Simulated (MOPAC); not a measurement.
**AlAs at PM7: moving one setting at a time**

Aim: start from a run with usual settings and see what each changed setting does to the results.

Method: PM7, atoms fixed, no spin polarisation, in MOPAC 23.2.5.

## (1) The structure to begin with

It takes space group P6_3mc (No. 186, hexagonal). Conventional cell: a = 4.006 Å, b = 4.006 Å, c = 6.586 Å, α = 90.00°, β = 90.00°, γ = 120.00°. Around Al (site symmetry 3m) lie 4 As at 2.46 to 2.47 Å. As (site symmetry 3m) has 4 Al at 2.46 to 2.47 Å as nearest neighbours.

Coordinates:

```cif
data_structure
_symmetry_space_group_name_H-M 'P6_3mc'
_symmetry_Int_Tables_number 186
_cell_length_a 4.0063
_cell_length_b 4.0063
_cell_length_c 6.5864
_cell_angle_alpha 90.000
_cell_angle_beta 90.000
_cell_angle_gamma 120.000
_cell_volume 91.55
loop_
_atom_site_label
_atom_site_type_symbol
_atom_site_symmetry_multiplicity
_atom_site_Wyckoff_symbol
_atom_site_fract_x
_atom_site_fract_y
_atom_site_fract_z
_atom_site_occupancy
Al1 Al 2 b 0.33333 0.66667 0.00082 1
As1 As 2 b 0.33333 0.66667 0.37518 1
```

The structure type (database structure) is imposed and need not be the compound's stable one.

## (2) The reference run

The gap of PM6 and PM7 is a difference of Hartree-Fock-like orbital energies, with no screening; it often comes out too large, and it hangs on the parameters.

File run.mop:

```
PM7 1SCF GRADIENTS AUX(PRECISION=6) THREADS=1
crystal as a cluster of 3x3x2 conventional cells

Al 0.000000 1 2.313040 1 0.005400 1
Al 2.003151 1 1.156520 1 3.298615 1
As 0.000000 1 2.313040 1 2.471097 1
As 2.003151 1 1.156520 1 5.764312 1
Al 0.000000 1 2.313040 1 6.591830 1
Al 2.003151 1 1.156520 1 9.885045 1
As 0.000000 1 2.313040 1 9.057527 1
As 2.003151 1 1.156520 1 12.350742 1
Al -2.003151 1 5.782600 1 0.005400 1
Al 0.000000 1 4.626080 1 3.298615 1
As -2.003151 1 5.782600 1 2.471097 1
As 0.000000 1 4.626080 1 5.764312 1
Al -2.003151 1 5.782600 1 6.591830 1
Al 0.000000 1 4.626080 1 9.885045 1
As -2.003151 1 5.782600 1 9.057527 1
As 0.000000 1 4.626080 1 12.350742 1
Al -4.006303 1 9.252160 1 0.005400 1
Al -2.003151 1 8.095640 1 3.298615 1
As -4.006303 1 9.252160 1 2.471097 1
As -2.003151 1 8.095640 1 5.764312 1
Al -4.006303 1 9.252160 1 6.591830 1
Al -2.003151 1 8.095640 1 9.885045 1
As -4.006303 1 9.252160 1 9.057527 1
As -2.003151 1 8.095640 1 12.350742 1
Al 4.006303 1 2.313040 1 0.005400 1
Al 6.009454 1 1.156520 1 3.298615 1
As 4.006303 1 2.313040 1 2.471097 1
As 6.009454 1 1.156520 1 5.764312 1
Al 4.006303 1 2.313040 1 6.591830 1
Al 6.009454 1 1.156520 1 9.885045 1
As 4.006303 1 2.313040 1 9.057527 1
As 6.009454 1 1.156520 1 12.350742 1
Al 2.003151 1 5.782600 1 0.005400 1
Al 4.006303 1 4.626080 1 3.298615 1
As 2.003151 1 5.782600 1 2.471097 1
As 4.006303 1 4.626080 1 5.764312 1
Al 2.003151 1 5.782600 1 6.591830 1
Al 4.006303 1 4.626080 1 9.885045 1
As 2.003151 1 5.782600 1 9.057527 1
As 4.006303 1 4.626080 1 12.350742 1
Al 0.000000 1 9.252160 1 0.005400 1
Al 2.003151 1 8.095640 1 3.298615 1
As 0.000000 1 9.252160 1 2.471097 1
As 2.003151 1 8.095640 1 5.764312 1
Al 0.000000 1 9.252160 1 6.591830 1
Al 2.003151 1 8.095640 1 9.885045 1
As 0.000000 1 9.252160 1 9.057527 1
As 2.003151 1 8.095640 1 12.350742 1
Al 8.012606 1 2.313040 1 0.005400 1
Al 10.015757 1 1.156520 1 3.298615 1
As 8.012606 1 2.313040 1 2.471097 1
As 10.015757 1 1.156520 1 5.764312 1
Al 8.012606 1 2.313040 1 6.591830 1
Al 10.015757 1 1.156520 1 9.885045 1
As 8.012606 1 2.313040 1 9.057527 1
As 10.015757 1 1.156520 1 12.350742 1
Al 6.009454 1 5.782600 1 0.005400 1
Al 8.012606 1 4.626080 1 3.298615 1
As 6.009454 1 5.782600 1 2.471097 1
As 8.012606 1 4.626080 1 5.764312 1
Al 6.009454 1 5.782600 1 6.591830 1
Al 8.012606 1 4.626080 1 9.885045 1
As 6.009454 1 5.782600 1 9.057527 1
As 8.012606 1 4.626080 1 12.350742 1
Al 4.006303 1 9.252160 1 0.005400 1
Al 6.009454 1 8.095640 1 3.298615 1
As 4.006303 1 9.252160 1 2.471097 1
As 6.009454 1 8.095640 1 5.764312 1
Al 4.006303 1 9.252160 1 6.591830 1
Al 6.009454 1 8.095640 1 9.885045 1
As 4.006303 1 9.252160 1 9.057527 1
As 6.009454 1 8.095640 1 12.350742 1
Tv 12.018909 1 -0.000000 1 0.000000 1
Tv -6.009454 1 10.408680 1 0.000000 1
Tv 0.000000 1 0.000000 1 13.172860 1
```

Launch:

```console
$ mopac run.mop
```

Standard output, shortened:

```text
[...]
           Empirical Formula: Al36 As36  =    72 atoms
[...]
     SCF FIELD WAS ACHIEVED
[...]
                                                       MOPAC v23.2.5 Linux
          FINAL HEAT OF FORMATION =       -991.37728 KCAL/MOL =   -4147.92252 KJ/MOL
          H.o.F. per unit cell    =        -27.53826 KCAL, for 36 unit cells, unit cell = Al1 As1
          GRADIENT NORM           =        130.45860          =       15.37469 PER ATOM
          IONIZATION POTENTIAL    =          8.794490 EV
          HOMO LUMO ENERGIES (EV) =         -8.794 -2.190
          NO. OF FILLED LEVELS    =        144
          MOLECULAR WEIGHT        =       3668.5130         POINT GROUP:  Cs
          VOLUME OF UNIT CELL     =       1647.938 CUBIC ANGSTROMS
          DENSITY                 =          3.697 GRAMS/CC
                              A   =         12.019 ANGSTROMS
                              B   =         12.019 ANGSTROMS
                              C   =         13.173 ANGSTROMS
[...]
                             CARTESIAN COORDINATES
   1   Al        0.000000000     2.313040000     0.005400000
   2   Al        2.003151000     1.156520000     3.298615000
   3   As        0.000000000     2.313040000     2.471097000
   4   As        2.003151000     1.156520000     5.764312000
   5   Al        0.000000000     2.313040000     6.591830000
   6   Al        2.003151000     1.156520000     9.885045000
   7   As        0.000000000     2.313040000     9.057527000
   8   As        2.003151000     1.156520000    12.350742000
   9   Al       -2.003151000     5.782600000     0.005400000
  10   Al        0.000000000     4.626080000     3.298615000
  11   As       -2.003151000     5.782600000     2.471097000
  12   As        0.000000000     4.626080000     5.764312000
  13   Al       -2.003151000     5.782600000     6.591830000
[...]
              NET ATOMIC CHARGES AND DIPOLE CONTRIBUTIONS
  ATOM NO.   TYPE          CHARGE      No. of ELECS.   s-Pop       p-Pop       d-Pop
    1         Al           0.041560        2.9584     0.19195     2.07463     0.69187
    2         Al           0.041749        2.9583     0.19200     2.07434     0.69191
    3         As          -0.041546        5.0415     1.25811     3.72909     0.05435
    4         As          -0.041753        5.0418     1.25817     3.72923     0.05435
    5         Al           0.041555        2.9584     0.19196     2.07463     0.69186
    6         Al           0.041757        2.9582     0.19199     2.07434     0.69191
    7         As          -0.041566        5.0416     1.25811     3.72911     0.05435
    8         As          -0.041756        5.0418     1.25817     3.72923     0.05435
    9         Al           0.041658        2.9583     0.19197     2.07449     0.69189
   10         Al           0.041508        2.9585     0.19190     2.07474     0.69185
   11         As          -0.041645        5.0416     1.25814     3.72916     0.05435
   12         As          -0.041383        5.0414     1.25807     3.72897     0.05434
[...]
 * JOB ENDED NORMALLY *
[...]
```

Wall time 15 s (1 thread of Arm Neoverse V2, shared host); peak memory 0.13 GiB.

Gap 6.60 eV. The 72 atoms of the cluster fold only a few k-points onto the zone centre, so gap and energy may not be converged in the cluster's size.

## (3) Change: method = MNDOD

run.mop, as its differences from that of step 2:

```diff
@@ -1,2 +1,2 @@
-PM7 1SCF GRADIENTS AUX(PRECISION=6) THREADS=1
+MNDOD 1SCF GRADIENTS AUX(PRECISION=6) THREADS=1
 crystal as a cluster of 3x3x2 conventional cells
```

Launch:

```console
$ mopac run.mop
```

Standard output:

```text
[... start of the log left out ...]
    64        As          8.0126      4.6261     12.3507
    65        Al          4.0063      9.2522      0.0054
    66        Al          6.0095      8.0956      3.2986
    67        As          4.0063      9.2522      2.4711
    68        As          6.0095      8.0956      5.7643
    69        Al          4.0063      9.2522      6.5918
    70        Al          6.0095      8.0956      9.8850
    71        As          4.0063      9.2522      9.0575
    72        As          6.0095      8.0956     12.3507

 Al: (MNDO/d): W.THIEL AND A.A.VOITYUK, J. PHYS. CHEM., 100, 616 (1996)
 DATA ARE NOT AVAILABLE FOR ELEMENT NO. 33

          SOME ELEMENTS HAVE BEEN SPECIFIED FOR WHICH
          NO PARAMETERS ARE AVAILABLE.  CALCULATION STOPPED.

          Parameters for some elements are missing

           Empirical Formula: Al36 As36  =    72 atoms

 ******************************************************************************
 *                                                                            *
 *     Error and normal termination messages reported in this calculation     *
 *                                                                            *
 * Parameters for some elements are missing                                   *
 * JOB ENDED NORMALLY                                                         *
 *                                                                            *
 ******************************************************************************

 TOTAL JOB TIME:             0.00 SECONDS

 == MOPAC DONE ==
```

Wall time 0.03 s (1 thread of Arm Neoverse V2, shared host); peak memory 0.014 GiB.

The program refused the job: «Parameters for some elements are missing».

## (4) Change: CUTOFP = 10

run.mop, as its differences from that of step 3:

```diff
@@ -1,2 +1,2 @@
-MNDOD 1SCF GRADIENTS AUX(PRECISION=6) THREADS=1
+PM7 1SCF CUTOFP=10 GRADIENTS AUX(PRECISION=6) THREADS=1
 crystal as a cluster of 3x3x2 conventional cells
```

Launch:

```console
$ mopac run.mop
```

Standard output, shortened:

```text
[...]
           Empirical Formula: Al36 As36  =    72 atoms
[...]
     SCF FIELD WAS ACHIEVED
[...]
                                                       MOPAC v23.2.5 Linux
          FINAL HEAT OF FORMATION =       -991.93443 KCAL/MOL =   -4150.25364 KJ/MOL
          H.o.F. per unit cell    =        -27.55373 KCAL, for 36 unit cells, unit cell = Al1 As1
          GRADIENT NORM           =        127.25996          =       14.99773 PER ATOM
          IONIZATION POTENTIAL    =          8.801070 EV
          HOMO LUMO ENERGIES (EV) =         -8.801 -2.173
          NO. OF FILLED LEVELS    =        144
          MOLECULAR WEIGHT        =       3668.5130         POINT GROUP:  Cs
          VOLUME OF UNIT CELL     =       1647.938 CUBIC ANGSTROMS
          DENSITY                 =          3.697 GRAMS/CC
                              A   =         12.019 ANGSTROMS
                              B   =         12.019 ANGSTROMS
                              C   =         13.173 ANGSTROMS
[...]
              NET ATOMIC CHARGES AND DIPOLE CONTRIBUTIONS
  ATOM NO.   TYPE          CHARGE      No. of ELECS.   s-Pop       p-Pop       d-Pop
    1         Al           0.048827        2.9512     0.19118     2.06657     0.69342
    2         Al           0.049005        2.9510     0.19123     2.06630     0.69346
    3         As          -0.048810        5.0488     1.25932     3.73493     0.05456
    4         As          -0.049015        5.0490     1.25938     3.73507     0.05456
    5         Al           0.048825        2.9512     0.19119     2.06657     0.69342
    6         Al           0.049014        2.9510     0.19123     2.06630     0.69346
    7         As          -0.048828        5.0488     1.25932     3.73495     0.05456
    8         As          -0.049018        5.0490     1.25938     3.73507     0.05456
    9         Al           0.048919        2.9511     0.19120     2.06643     0.69344
   10         Al           0.048760        2.9512     0.19114     2.06670     0.69340
   11         As          -0.048908        5.0489     1.25935     3.73500     0.05456
   12         As          -0.048666        5.0487     1.25928     3.73483     0.05455
[...]
 * JOB ENDED NORMALLY *
[...]
```

Wall time 8.4 s (1 thread of Arm Neoverse V2, shared host); peak memory 0.12 GiB.

Against the reference run the gap moves by +0.02 eV and the energy by -0.3 meV/atom.

## (5) Change: method = PM6-ORG

run.mop, as its differences from that of step 4:

```diff
@@ -1,2 +1,2 @@
-PM7 1SCF CUTOFP=10 GRADIENTS AUX(PRECISION=6) THREADS=1
+PM6-ORG 1SCF GRADIENTS AUX(PRECISION=6) THREADS=1
 crystal as a cluster of 3x3x2 conventional cells
```

Launch:

```console
$ mopac run.mop
```

Standard output:

```text
[... start of the log left out ...]
    61        Al          6.0095      5.7826      6.5918
    62        Al          8.0126      4.6261      9.8850
    63        As          6.0095      5.7826      9.0575
    64        As          8.0126      4.6261     12.3507
    65        Al          4.0063      9.2522      0.0054
    66        Al          6.0095      8.0956      3.2986
    67        As          4.0063      9.2522      2.4711
    68        As          6.0095      8.0956      5.7643
    69        Al          4.0063      9.2522      6.5918
    70        Al          6.0095      8.0956      9.8850
    71        As          4.0063      9.2522      9.0575
    72        As          6.0095      8.0956     12.3507

          DATA ARE NOT AVAILABLE FOR ELEMENT NO. 13
          DATA ARE NOT AVAILABLE FOR ELEMENT NO. 33

          Parameters for some elements are missing

           Empirical Formula: Al36 As36  =    72 atoms

 ******************************************************************************
 *                                                                            *
 *     Error and normal termination messages reported in this calculation     *
 *                                                                            *
 * Parameters for some elements are missing                                   *
 * JOB ENDED NORMALLY                                                         *
 *                                                                            *
 ******************************************************************************

 TOTAL JOB TIME:             0.00 SECONDS

 == MOPAC DONE ==
```

Run time: 0.03 s. Hardware: 1 thread of Arm Neoverse V2, shared host; peak memory 0.014 GiB.

The program refused the job: «Parameters for some elements are missing».

## (6) Change: method = AM1

run.mop, as its differences from that of step 5:

```diff
@@ -1,2 +1,2 @@
-PM6-ORG 1SCF GRADIENTS AUX(PRECISION=6) THREADS=1
+AM1 1SCF GRADIENTS AUX(PRECISION=6) THREADS=1
 crystal as a cluster of 3x3x2 conventional cells
```

Launch:

```console
$ mopac run.mop
```

Standard output, shortened:

```text
[...]
           Empirical Formula: Al36 As36  =    72 atoms
[...]
     SCF FIELD WAS ACHIEVED
[...]
                                                       MOPAC v23.2.5 Linux
          FINAL HEAT OF FORMATION =      -4391.99643 KCAL/MOL =  -18376.11304 KJ/MOL
          H.o.F. per unit cell    =       -121.99990 KCAL, for 36 unit cells, unit cell = Al1 As1
          GRADIENT NORM           =       1737.91805          =       204.81562 PER ATOM
          IONIZATION POTENTIAL    =         18.409474 EV
          HOMO LUMO ENERGIES (EV) =        -18.409 -9.592
          NO. OF FILLED LEVELS    =        144
          MOLECULAR WEIGHT        =       3668.5130         POINT GROUP:  Cs
          VOLUME OF UNIT CELL     =       1647.938 CUBIC ANGSTROMS
          DENSITY                 =          3.697 GRAMS/CC
                              A   =         12.019 ANGSTROMS
                              B   =         12.019 ANGSTROMS
                              C   =         13.173 ANGSTROMS
[...]
              NET ATOMIC CHARGES AND DIPOLE CONTRIBUTIONS
  ATOM NO.   TYPE          CHARGE      No. of ELECS.   s-Pop       p-Pop
    1         Al          -3.752173        6.7522     1.58232     5.16986
    2         Al          -3.752394        6.7524     1.58228     5.17012
    3         As           3.752200        1.2478     0.62303     0.62477
    4         As           3.752386        1.2476     0.62293     0.62468
    5         Al          -3.752240        6.7522     1.58233     5.16991
    6         Al          -3.752368        6.7524     1.58229     5.17007
    7         As           3.752262        1.2477     0.62299     0.62475
    8         As           3.752307        1.2477     0.62300     0.62469
    9         Al          -3.752262        6.7523     1.58230     5.16996
   10         Al          -3.752069        6.7521     1.58237     5.16970
   11         As           3.752258        1.2477     0.62301     0.62474
   12         As           3.752228        1.2478     0.62298     0.62479
[...]
 * JOB ENDED NORMALLY *
[...]
```

Wall time 4.6 s (1 thread of Arm Neoverse V2, shared host); peak memory 0.025 GiB.

Totals of another method or basis aren't compared here. The state is unphysical (charges of As +3.75, Al -3.75), so these numbers say nothing of the crystal.

## (7) Change: method = PM8

run.mop, as its differences from that of step 6:

```diff
@@ -1,2 +1,2 @@
-AM1 1SCF GRADIENTS AUX(PRECISION=6) THREADS=1
+PM8 1SCF GRADIENTS AUX(PRECISION=6) THREADS=1
 crystal as a cluster of 3x3x2 conventional cells
```

Launch:

```console
$ mopac run.mop
```

Standard output:

```text
[... start of the log left out ...]
    64        As          8.0126      4.6261     12.3507
    65        Al          4.0063      9.2522      0.0054
    66        Al          6.0095      8.0956      3.2986
    67        As          4.0063      9.2522      2.4711
    68        As          6.0095      8.0956      5.7643
    69        Al          4.0063      9.2522      6.5918
    70        Al          6.0095      8.0956      9.8850
    71        As          4.0063      9.2522      9.0575
    72        As          6.0095      8.0956     12.3507

 DATA ARE NOT AVAILABLE FOR ELEMENT NO. 13
 DATA ARE NOT AVAILABLE FOR ELEMENT NO. 33

          SOME ELEMENTS HAVE BEEN SPECIFIED FOR WHICH
          NO PARAMETERS ARE AVAILABLE.  CALCULATION STOPPED.

          Parameters for some elements are missing

           Empirical Formula: Al36 As36  =    72 atoms

 ******************************************************************************
 *                                                                            *
 *     Error and normal termination messages reported in this calculation     *
 *                                                                            *
 * Parameters for some elements are missing                                   *
 * JOB ENDED NORMALLY                                                         *
 *                                                                            *
 ******************************************************************************

 TOTAL JOB TIME:             0.00 SECONDS

 == MOPAC DONE ==
```

Wall time 0.03 s (1 thread of Arm Neoverse V2, shared host); peak memory 0.014 GiB.

The program refused the job: «Parameters for some elements are missing».

## (8) Change: cluster = 1x1x1

File run.mop:

```
PM7 1SCF GRADIENTS AUX(PRECISION=6) THREADS=1
crystal as a cluster of 1x1x1 conventional cells

Al 0.000000 1 2.313040 1 0.005400 1
Al 2.003151 1 1.156520 1 3.298615 1
As 0.000000 1 2.313040 1 2.471097 1
As 2.003151 1 1.156520 1 5.764312 1
Tv 4.006303 1 -0.000000 1 0.000000 1
Tv -2.003151 1 3.469560 1 0.000000 1
Tv 0.000000 1 0.000000 1 6.586430 1
```

Launch:

```console
$ mopac run.mop
```

Standard output:

```text
[... start of the log left out ...]
     2        Al          2.0032      1.1565      3.2986
     3        As          0.0000      2.3130      2.4711
     4        As          2.0032      1.1565      5.7643

 General Reference for PM7:
 "Optimization of Parameters for Semiempirical Methods VI: More Modifications to the
 NDDO Approximations and Re-optimization of Parameters", J. J. P. Stewart, J. Mol. Mod., 1:32, 19 (2013)

           Empirical Formula: Al2 As2  =     4 atoms

          Translation vector length 1:    4.006 Angstroms
          Translation vector length 2:    4.006 Angstroms
          Translation vector length 3:    6.586 Angstroms

          Distance between faces 2 and 3 is unreasonably small: 3.470 Angstroms, min: 4.000
          Distance between faces 1 and 3 is unreasonably small: 3.470 Angstroms, min: 4.000

          One or more translation vectors are unreasonably small
          To over-ride this safety check, add keyword 'GEO-OK'

 ******************************************************************************
 *                                                                            *
 *     Error and normal termination messages reported in this calculation     *
 *                                                                            *
 * One or more translation vectors are unreasonably small                     *
 * JOB ENDED NORMALLY                                                         *
 *                                                                            *
 ******************************************************************************

 TOTAL JOB TIME:             0.00 SECONDS

 == MOPAC DONE ==
```

Run time: 0.03 s. Hardware: 1 thread of Arm Neoverse V2, shared host; peak memory 0.014 GiB.

The program refused the job.

## (9) Results

| change | ends | gap (eV) | energy (meV/atom) | pressure (GPa) | time |
| --- | --- | --- | --- | --- | --- |
| none | converged | 6.60 | 0 | – | 15 s |
| method = MNDOD | refused | – | – | – | 0.03 s |
| CUTOFP = 10 | converged | +0.02 | -0.3 | – | 8.4 s |
| method = PM6-ORG | refused | – | – | – | 0.03 s |
| method = AM1 | converged | +2.21 | – | – | 4.6 s |
| method = PM8 | refused | – | – | – | 0.03 s |
| cluster = 1x1x1 | refused | – | – | – | 0.03 s |

The first row holds values, the others changes from it. Keys are the program's: temperature in eV (tblite) or K (CP2K), cutoffs in Ry, CUTOFP in Å. The numerical settings tried leave the energy within 0.5 meV/atom. 4 of the 6 changes gave no result. The changed runs test settings; they are no properties of the crystal.
